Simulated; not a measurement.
# NiPt (R-3m): further runs

The runs below take NiPt through single point, equation of state, with PBEsol.

All numbers are computed with an electronic-structure code; they aren't measurements. Logs are shortened: lines on timing, memory, paths and dates and some standing lists are left out, and cuts for length are marked.

## Step 1: Starting point

It takes space group R-3m (No. 166, trigonal). Conventional cell: a = 2.707 Å, b = 2.707 Å, c = 12.689 Å, α = 90.00°, β = 90.00°, γ = 120.00°. Pt (site symmetry -3m) is surrounded by 6 Ni at 2.63 Å and 6 Pt at 2.71 Å. Ni (site symmetry -3m) is surrounded by 6 Pt at 2.63 Å and 6 Ni at 2.71 Å.

The cell comes from a database or a generator and needn't be the stable form of this composition.

## Step 2: Single point, PBEsol, collinear spin, ferromagnetic start, 12.62 Å³/atom (volume scaled by 0.94)

File input.yaml:

```yaml
crystal:
  lattice:
    - [1.3259676024, 0.7655477522, 4.143301828]
    - [-1.3259676024, 0.7655477522, 4.143301828]
    - [0.0, -1.5310955044, 4.143301828]
  atoms:
    - { symbol: Pt, position: [0.5, 0.5, 0.5] }
    - { symbol: Ni, position: [0.0, 0.0, 0.0], spin: 1.0 }
kpoints:
  mp_grid: { grid: [11, 11, 11] }
scf:
  occupations: { method: fermi_dirac, width: 0.05 }
hamiltonian:
  xc: pbesol
  pseudopotentials: { kind: all_electron, lapw: { basis_error: 0.001 } }
magnetization:
  spin_polarized: true
output:
  forces: true
  stress: true
  eigenvalues: true
```

Potentials or basis: all-electron LAPW, scalar-relativistic.

Started as:

```bash
> dft run input.yaml --threads 2 --pin off --max-ram 6144MiB --backend cpu --events-out ev --progress --plain --runs-dir out
```

Output:

```text
Warning: RAYON_NUM_THREADS=2 ignored (pool sized by the plan → 2); use --threads N
LAPW: plane waves up to 8.925 Å⁻¹, error target 1.0e-3 eV per atom; small_component_spin mean_spin; Ni in spheres of 1.256 Å, 18 of its electrons in bands, Dirac shells []; Pt in spheres of 1.320 Å, 42 of its electrons in bands, Dirac shells [] (how accurate: hamiltonian.pseudopotentials.lapw.basis_error, Limitations)
Engine: dft, aarch64-unknown-linux-gnu
Pseudopotentials: kind: all_electron
Pseudopotential: Pt, LAPW, valence charge 42, lapw/all_electron/scalar/gaussian/Pt, Koelling and Harmon's equation, gaussian nucleus
Pseudopotential: Ni, LAPW, valence charge 18, lapw/all_electron/scalar/gaussian/Ni, Koelling and Harmon's equation, gaussian nucleus
Functional definition: PBEsol
  exchange = pbesol_x
  correlation = pbesol_c
Crystal: 2 atoms, lattice volume = 25.235 Å³
Basis set: ecut = 303.51929863038197 eV, 299 PW (Γ), FFT grids on a1−a3, a2−a3, a3, exchange–correlation at level 2
Bands: 37, of which v1, the nominal top of the filled ones, is band 30 counted from 1 (29 counted from 0)
Symmetry: 12 space group operations
Space group: R-3m (ITA 166), of the structure as read, at distance tolerance 2.9e-5 Å
Magnetic group: BNS 166.97 (UNI 1327), of the structure as read, at distance tolerance 2.9e-5 Å
k-points: 146 of 1331
Non-local potential: Pt, projectors of the file, none
Non-local potential: Ni, projectors of the file, none
Initial density: superposition of atomic densities (chi_scale 0.1, normalization cell)
Starting moments: Σ|m| = 1 μB on 1 of 2 sites
Initial wavefunctions: plane waves of lowest kinetic energy (no species holds an atomic orbital)
Functional: x = pbesol(κ = 0.804, μ = 0.12345679012345678), c = pbesol(β = 0.046)
iter 1 solved again at ethr=1.09e-2 eV; its pass at ethr=1.00e-1 eV (dr2=6.55e0 eV) is discarded
SCF iter   1: F=—  HF=-542167.631724 eV  |F-HF|=—  |Δ(HF+E_count)|=         —  Δρ=7.03e-2 (↑3.83e-2 ↓7.03e-2)  dr2=6.55e0  dr2_m=1.87e-1  M=0.156 μB ∫|m|=0.179 μB  β_m=0.30  ethr=1.09e-2  ⟨swp⟩=2.0  Hψ=68913  notcnv=0
Mixer restart at iter 1: flushing history
preconditioner: auto → Kerker (q_TF=auto, 3.152 Å⁻¹)  [metal: Δε(μ)=0.008 eV  Ē_g=12.623 eV  σ=0.050 eV  W_gap=0.04  n_scr=16 (ndim 8)  ℏωp=33.1 eV  f_vac=0.000  D(μ)=1.89/eV (n_scr^D=22)]
spin=Collinear: Kerker preconditioning applied to the charge; magnetization (m = ρ↑ − ρ↓) channel mixes plain (no charge-response kernel on spin).
iter 2 solved again at ethr=1.28e-4 eV; its pass at ethr=1.09e-2 eV (dr2=7.70e-2 eV) is discarded
SCF iter   2: F=—  HF=-542166.584872 eV  |F-HF|=—  |Δ(HF+E_count)|=    1.05e0  Δρ=1.14e-2 (↑5.24e-3 ↓1.14e-2)  dr2=7.69e-2  dr2_m=6.61e-3  M=0.903 μB ∫|m|=0.939 μB  β_m=0.28  ethr=1.28e-4  ⟨swp⟩=2.1  Hψ=55095  notcnv=0
SCF iter   3: F=—  HF=-542166.424025 eV  |F-HF|=—  |Δ(HF+E_count)|=         —  Δρ=2.06e-2 (↑7.80e-3 ↓2.06e-2)  dr2=5.45e-1  dr2_m=1.54e-2  M=0.639 μB ∫|m|=0.675 μB  β_m=0.32  ethr=1.28e-4  ⟨swp⟩=2.0  Hψ=32865  notcnv=0
the basis was enlarged: its passes take 1.8 MiB over the memory plan, 2 of 2 planned eigensolver slots
SCF iter   4: F=—  HF=-542166.390291 eV  |F-HF|=—  |Δ(HF+E_count)|=   3.37e-2  Δρ=1.20e-2 (↑5.33e-3 ↓1.20e-2)  dr2=2.32e-1  dr2_m=2.85e-3  M=0.766 μB ∫|m|=0.812 μB  β_m=0.39  ethr=1.28e-4  ⟨swp⟩=2.0  Hψ=31035  notcnv=0
SCF iter   5: F=—  HF=-542166.365552 eV  |F-HF|=—  |Δ(HF+E_count)|=   2.47e-2  Δρ=4.88e-3 (↑4.85e-3 ↓4.88e-3)  dr2=2.97e-2  dr2_m=3.23e-3  M=0.916 μB ∫|m|=0.977 μB  β_m=0.56  ethr=1.28e-4  ⟨swp⟩=2.0  Hψ=31337  notcnv=0
SCF iter   6: F=—  HF=-542166.385532 eV  |F-HF|=—  |Δ(HF+E_count)|=   2.00e-2  Δρ=3.21e-3 (↑2.29e-3 ↓3.21e-3)  dr2=1.03e-2  dr2_m=8.38e-4  M=0.959 μB ∫|m|=1.033 μB  β_m=0.52  ethr=4.95e-5  ⟨swp⟩=2.0  Hψ=31057  notcnv=0
SCF iter   7: F=—  HF=-542166.361964 eV  |F-HF|=—  |Δ(HF+E_count)|=   2.36e-2  Δρ=2.56e-3 (↑9.02e-4 ↓2.56e-3)  dr2=5.04e-3  dr2_m=4.89e-4  M=0.986 μB ∫|m|=1.074 μB  β_m=0.47  ethr=1.72e-5  ⟨swp⟩=2.0  Hψ=31107  notcnv=0
SCF iter   8: F=—  HF=-542166.360367 eV  |F-HF|=—  |Δ(HF+E_count)|=   1.60e-3  Δρ=1.14e-3 (↑7.89e-4 ↓1.14e-3)  dr2=5.29e-4  dr2_m=1.85e-4  M=0.999 μB ∫|m|=1.092 μB  β_m=0.65  ethr=8.40e-6  ⟨swp⟩=2.0  Hψ=29895  notcnv=0
SCF iter   9: F=—  HF=-542166.360166 eV  |F-HF|=—  |Δ(HF+E_count)|=   2.01e-4  Δρ=3.95e-4 (↑3.12e-4 ↓3.95e-4)  dr2=2.27e-4  dr2_m=1.31e-5  M=0.998 μB ∫|m|=1.090 μB  β_m=0.82  ethr=8.82e-7  ⟨swp⟩=2.0  Hψ=31059  notcnv=0
SCF iter  10: F=—  HF=-542166.360136 eV  |F-HF|=—  |Δ(HF+E_count)|=   3.07e-5  Δρ=2.17e-4 (↑1.95e-4 ↓2.17e-4)  dr2=2.66e-5  dr2_m=8.17e-6  M=0.999 μB ∫|m|=1.092 μB  β_m=0.88  ethr=3.78e-7  ⟨swp⟩=2.0  Hψ=31057  notcnv=0
SCF iter  11: F=—  HF=-542166.360130 eV  |F-HF|=—  |Δ(HF+E_count)|=   5.63e-6  Δρ=5.76e-5 (↑5.76e-5 ↓5.35e-5)  dr2=5.03e-7  dr2_m=6.31e-7  M=0.999 μB ∫|m|=1.091 μB  β_m=0.94  ethr=4.43e-8  ⟨swp⟩=2.0  Hψ=31057  notcnv=0
SCF iter  12: F=—  HF=-542166.360130 eV  |F-HF|=—  |Δ(HF+E_count)|=   1.10e-7  Δρ=9.58e-6 (↑8.63e-6 ↓9.58e-6)  dr2=3.87e-8  dr2_m=1.21e-9  M=0.999 μB ∫|m|=1.090 μB  β_m=0.84  ethr=8.38e-10  ⟨swp⟩=2.0  Hψ=31057  notcnv=0
SCF iter  13: F=—  HF=-542166.360130 eV  |F-HF|=—  |Δ(HF+E_count)|=   5.56e-8  Δρ=7.81e-6 (↑3.30e-6 ↓7.81e-6)  dr2=7.13e-8  dr2_m=1.62e-9  M=0.999 μB ∫|m|=1.090 μB  β_m=0.92  ethr=6.44e-11  ⟨swp⟩=2.0  Hψ=31057  notcnv=0
SCF iter  14: F=—  HF=-542166.360130 eV  |F-HF|=—  |Δ(HF+E_count)|=   4.66e-9  Δρ=2.84e-6 (↑1.35e-6 ↓2.84e-6)  dr2=8.62e-9  dr2_m=1.91e-10  M=0.999 μB ∫|m|=1.090 μB  β_m=0.82  ethr=6.44e-11  ⟨swp⟩=2.0  Hψ=31057  notcnv=0
SCF iter  15: F=-542166.360130 eV  HF=-542166.360130 eV  |F-HF|=1.06e-8  |Δ(HF+E_count)|=  6.98e-10  Δρ=1.59e-6 (↑5.13e-7 ↓1.59e-6)  dr2=3.00e-9  dr2_m=1.01e-10  M=0.999 μB ∫|m|=1.090 μB  ethr=1.44e-11  ⟨swp⟩=2.0  Hψ=31057  notcnv=0
SCF 1 converged in 15 iterations: F = -542166.360130 eV  dr2 = 3.00e-9
SCF converged after 15 iterations
Magnetization: 0.9986 μB (30.4993 up, 29.5007 down)
Absolute magnetization: 1.0904 μB (∫|ρ↑−ρ↓|)
Spin contamination: 0.0117 ħ² per cell (⟨S²⟩ above its minimum at these occupations)
Per-site moments (μB) at R_I (Å): [(0.2506695802030663, 1.3199871185787546), (0.7800253539036941, 1.2560545649444321)]
Free energy (F): -542166.360130 eV
Harris-Foulkes:  -542166.360130 eV  (|F-HF|=1.06e-8)
Internal energy: -542166.336629 eV  (E = F + TS)
E sigma→0 (E₀):  -542166.348379 eV
Entropy (-TS):   -0.023501 eV (-11.751 meV/atom)
Fermi energy:    25.252603 eV
--- Per-component energies (eV) ---
  E_band       = -3628.116366
  E_kinetic    = 610688.828595
  E_xc         = -11250.060716
  E_electrostatic = -1141605.104508  (all electrons and nuclei)
  E_smearing   = -0.023501  (= −TS)
  E_closure    = 0.000000  (closes the sum)
  E_atoms      = -542151.527192  (free atoms, spherical and without spin; not in F)
  Σ components = -542166.360130   (vs F -542166.360130, Δ=0.00e0)
  Basis errors (estimates in eV, not in F): energy 2.6e-4 per atom: plane waves 2.1e-4 (1.1e-4 summed), levels above the bands 6.0e-146, relativity 4.0e-8, radial functions 5.3e-5, core shells 4.8e-7; eigenvalues (radial functions only) 2.0e-6; not estimated: angular momenta, meshes, grids; target (lapw.basis_error) 1.0e-3; muffin-tin radii Ni 1.256 Å, Pt 1.320 Å
--- Forces (eV/Å), atoms counted from 1 ---
  atom   1  Pt     0.00000000     0.00000000    -0.00000000
  atom   2  Ni    -0.00000000     0.00000000     0.00000000
  max |Σ_I F_I| component: 1.05e-30 eV/Å
--- Stress (GPa, compression-positive) ---
        8.646249       0.000000       0.000000
        0.000000       8.646249      -0.000000
        0.000000      -0.000000       8.008035
  P = ⅓ Tr σ = 8.4335 GPa (84.335 kbar)
--- Band table (eV; the first three rows and the last of 292) ---
  k-point 0 ↑: bands = ["-278.1977", "-278.1977", "-278.1910", "-278.1580", "-278.1580", "-78.0283", "-73.7118", "-42.1718", "-42.1549", "-42.1324", "-42.1324", "-42.1307", "-42.1179", "-42.1179", "-38.6617", "-38.4741", "-38.4741", "-27.8701", "-27.6540", "-27.6540", "14.8696", "18.3040", "20.9788", "20.9788", "22.3666", "22.3666", "22.6796", "23.8553", "23.8553", "24.9748", "24.9748", "25.0402", "32.0398", "40.4335", "43.8698", "44.9797", "44.9797"]
  k-point 1 ↑: bands = ["-278.1977", "-278.1977", "-278.1910", "-278.1580", "-278.1580", "-78.0276", "-73.7084", "-42.1715", "-42.1553", "-42.1326", "-42.1325", "-42.1306", "-42.1180", "-42.1178", "-38.6607", "-38.4806", "-38.4757", "-27.8643", "-27.7017", "-27.6655", "15.2012", "18.5229", "20.7939", "21.2234", "22.1025", "22.4171", "22.7400", "23.6282", "23.7726", "23.8906", "24.8840", "26.7351", "32.1024", "40.9234", "43.1787", "43.9858", "44.6722"]
  k-point 2 ↑: bands = ["-278.1977", "-278.1977", "-278.1910", "-278.1580", "-278.1580", "-78.0256", "-73.6994", "-42.1708", "-42.1566", "-42.1331", "-42.1325", "-42.1301", "-42.1181", "-42.1176", "-38.6581", "-38.4982", "-38.4802", "-27.8487", "-27.8286", "-27.6963", "16.1157", "19.0657", "20.4540", "21.3168", "21.8810", "22.5768", "22.7865", "22.9646", "23.6026", "24.0108", "24.6470", "28.4466", "32.4575", "39.5146", "42.4464", "43.6433", "43.8722"]
  k-point 145 ↓: bands = ["-278.1745", "-278.1745", "-278.1624", "-278.1351", "-278.1351", "-77.0619", "-73.5585", "-42.1350", "-42.1238", "-42.0942", "-42.0939", "-42.0937", "-42.0839", "-42.0838", "-37.7077", "-37.5449", "-37.5397", "-27.6603", "-27.5365", "-27.5004", "16.4529", "18.8459", "20.9616", "21.0940", "21.6142", "22.8625", "23.7392", "23.8512", "24.0371", "24.1732", "24.7050", "24.9582", "38.8995", "41.4129", "41.8182", "44.5284", "45.3295"]
```

Run time: 88 s. Hardware: 2 threads of Arm Neoverse V1, shared host; peak memory 0.97 GiB.

What came out:

- Free energy: -542166.3601 eV
- Pressure: 8.4 GPa
- Band gap on the k mesh: none (metal or under the smearing width)
- Net moment: 1.00 μB per cell
- Absolute moment: 1.09 μB per cell
- Site moments: Pt +0.25; Ni +0.78 μB

## Step 3: Single point, PBEsol, collinear spin, ferromagnetic start, 12.89 Å³/atom (volume scaled by 0.96)

Edit input.yaml of step 2 so:

```diff
@@ -2,5 +2,5 @@
   lattice:
-    - [1.3259676024, 0.7655477522, 4.143301828]
-    - [-1.3259676024, 0.7655477522, 4.143301828]
-    - [0.0, -1.5310955044, 4.143301828]
+    - [1.3353057101, 0.7709391112, 4.1724809712]
+    - [-1.3353057101, 0.7709391112, 4.1724809712]
+    - [0.0, -1.5418782223, 4.1724809712]
   atoms:
```

Potentials or basis: all-electron LAPW, scalar-relativistic.

Started as:

```bash
> dft run input.yaml --threads 2 --pin off --max-ram 6144MiB --backend cpu --events-out ev --progress --plain --runs-dir out
```

It took 81 s on 2 threads of Arm Neoverse V1, shared host; peak memory 0.97 GiB.

It converged, with:

- Free energy: -542166.3783 eV
- Pressure: 2.5 GPa
- Band gap on the k mesh: none (metal or under the smearing width)
- Net moment: 1.01 μB per cell
- Absolute moment: 1.11 μB per cell
- Site moments: Pt +0.25; Ni +0.80 μB

## Step 4: Single point, PBEsol, collinear spin, ferromagnetic start, 13.15 Å³/atom (volume scaled by 0.98)

Edit input.yaml of step 3 so:

```diff
@@ -2,5 +2,5 @@
   lattice:
-    - [1.3353057101, 0.7709391112, 4.1724809712]
-    - [-1.3353057101, 0.7709391112, 4.1724809712]
-    - [0.0, -1.5418782223, 4.1724809712]
+    - [1.344515006, 0.7762561006, 4.2012576114]
+    - [-1.344515006, 0.7762561006, 4.2012576114]
+    - [0.0, -1.5525122013, 4.2012576114]
   atoms:
```

Started as:

```bash
> dft run input.yaml --threads 2 --pin off --max-ram 6144MiB --backend cpu --events-out ev --progress --plain --runs-dir out
```

Wall time 82 s (2 threads of Arm Neoverse V1, shared host); peak memory 0.97 GiB.

The run converged. Its results:

* Free energy: -542166.3779 eV
* Pressure: -2.7 GPa
* Band gap on the k mesh: none (metal or under the smearing width)
* Net moment: 1.02 μB per cell
* Absolute moment: 1.12 μB per cell
* Site moments: Pt +0.25; Ni +0.81 μB

## Step 5: Single point, PBEsol, collinear spin, ferromagnetic start, 13.42 Å³/atom

Edit input.yaml of step 4 so:

```diff
@@ -2,5 +2,5 @@
   lattice:
-    - [1.344515006, 0.7762561006, 4.2012576114]
-    - [-1.344515006, 0.7762561006, 4.2012576114]
-    - [0.0, -1.5525122013, 4.2012576114]
+    - [1.3535998424, 0.7815012334, 4.2296453483]
+    - [-1.3535998424, 0.7815012334, 4.2296453483]
+    - [0.0, -1.5630024668, 4.2296453483]
   atoms:
```

Started as:

```bash
> dft run input.yaml --threads 2 --pin off --max-ram 6144MiB --backend cpu --events-out ev --progress --plain --runs-dir out
```

Wall time 84 s (2 threads of Arm Neoverse V1, shared host); peak memory 0.97 GiB.

It converged, with:

* Free energy: -542166.3612 eV
* Pressure: -7.2 GPa
* Band gap on the k mesh: none (metal or under the smearing width)
* Net moment: 1.03 μB per cell
* Absolute moment: 1.14 μB per cell
* Site moments: Pt +0.25; Ni +0.82 μB

## Step 6: Single point, PBEsol, collinear spin, ferromagnetic start, 13.69 Å³/atom (volume scaled by 1.02)

Edit input.yaml of step 5 so:

```diff
@@ -2,5 +2,5 @@
   lattice:
-    - [1.3535998424, 0.7815012334, 4.2296453483]
-    - [-1.3535998424, 0.7815012334, 4.2296453483]
-    - [0.0, -1.5630024668, 4.2296453483]
+    - [1.362564341, 0.7866768891, 4.257657061]
+    - [-1.362564341, 0.7866768891, 4.257657061]
+    - [0.0, -1.5733537782, 4.257657061]
   atoms:
```

Potentials or basis: all-electron LAPW, scalar-relativistic.

Started as:

```bash
> dft run input.yaml --threads 2 --pin off --max-ram 6144MiB --backend cpu --events-out ev --progress --plain --runs-dir out
```

Wall time 88 s (2 threads of Arm Neoverse V1, shared host); peak memory 0.97 GiB.

The run converged. Its results:

```
Free energy            : -542166.3301 eV
Pressure               : -11.3 GPa
Band gap on the k mesh : none (metal or under the smearing width)
Net moment             : 1.04 μB per cell
Absolute moment        : 1.15 μB per cell
Site moments           : Pt +0.25; Ni +0.83 μB
```

## Step 7: Single point, PBEsol, collinear spin, ferromagnetic start, 13.96 Å³/atom (volume scaled by 1.04)

Edit input.yaml of step 6 so:

```diff
@@ -2,5 +2,5 @@
   lattice:
-    - [1.362564341, 0.7866768891, 4.257657061]
-    - [-1.362564341, 0.7866768891, 4.257657061]
-    - [0.0, -1.5733537782, 4.257657061]
+    - [1.3714124093, 0.7917853237, 4.2853049595]
+    - [-1.3714124093, 0.7917853237, 4.2853049595]
+    - [0.0, -1.5835706474, 4.2853049595]
   atoms:
```

Started as:

```bash
> dft run input.yaml --threads 2 --pin off --max-ram 6144MiB --backend cpu --events-out ev --progress --plain --runs-dir out
```

Run time: 83 s. Hardware: 2 threads of Arm Neoverse V1, shared host; peak memory 0.96 GiB.

It converged, with:

```yaml
Free_energy: -542166.2863 eV
Pressure: -14.8 GPa
Band_gap_on_the_k_mesh: none (metal or under the smearing width)
Net_moment: 1.05 μB per cell
Absolute_moment: 1.16 μB per cell
Site_moments: Pt +0.25; Ni +0.84 μB
```

## Step 8: Single point, PBEsol, collinear spin, ferromagnetic start, 14.23 Å³/atom (volume scaled by 1.06)

Edit input.yaml of step 7 so:

```diff
@@ -2,5 +2,5 @@
   lattice:
-    - [1.3714124093, 0.7917853237, 4.2853049595]
-    - [-1.3714124093, 0.7917853237, 4.2853049595]
-    - [0.0, -1.5835706474, 4.2853049595]
+    - [1.3801477557, 0.7968286783, 4.3126006314]
+    - [-1.3801477557, 0.7968286783, 4.3126006314]
+    - [0.0, -1.5936573566, 4.3126006314]
   atoms:
```

Started as:

```bash
> dft run input.yaml --threads 2 --pin off --max-ram 6144MiB --backend cpu --events-out ev --progress --plain --runs-dir out
```

Run time: 83 s. Hardware: 2 threads of Arm Neoverse V1, shared host; peak memory 0.96 GiB.

The run converged. Its results:

| Property | Result |
| --- | --- |
| Free energy | -542166.2314 eV |
| Pressure | -17.9 GPa |
| Band gap on the k mesh | none (metal or under the smearing width) |
| Net moment | 1.06 μB per cell |
| Absolute moment | 1.17 μB per cell |
| Site moments | Pt +0.25; Ni +0.85 μB |

## Step 9: Equation of state, PBEsol, collinear spin, ferromagnetic start

Potentials or basis: all-electron LAPW, scalar-relativistic.

This step only gathers the single runs of the series.

What came out:

| Quantity | Value |
| --- | --- |
| Equilibrium volume | 13.01 Å³/atom |
| Bulk modulus at fixed shape and positions | 253 GPa |
| Pressure derivative of the bulk modulus | 5.2 |

Energy against volume, from the lowest point:
```csv
volume (Å³/atom),energy (meV/atom)
12.617,9.09
12.886,0.00
13.154,0.19
13.423,8.54
13.691,24.11
13.960,46.00
14.228,73.45
```

Caveat: the cell was scaled at fixed shape and fractional positions, which overstates the stiffness of a crystal with free parameters, most of all of layers and chains. Spin-orbit coupling is left out, which matters for the levels of Pt.
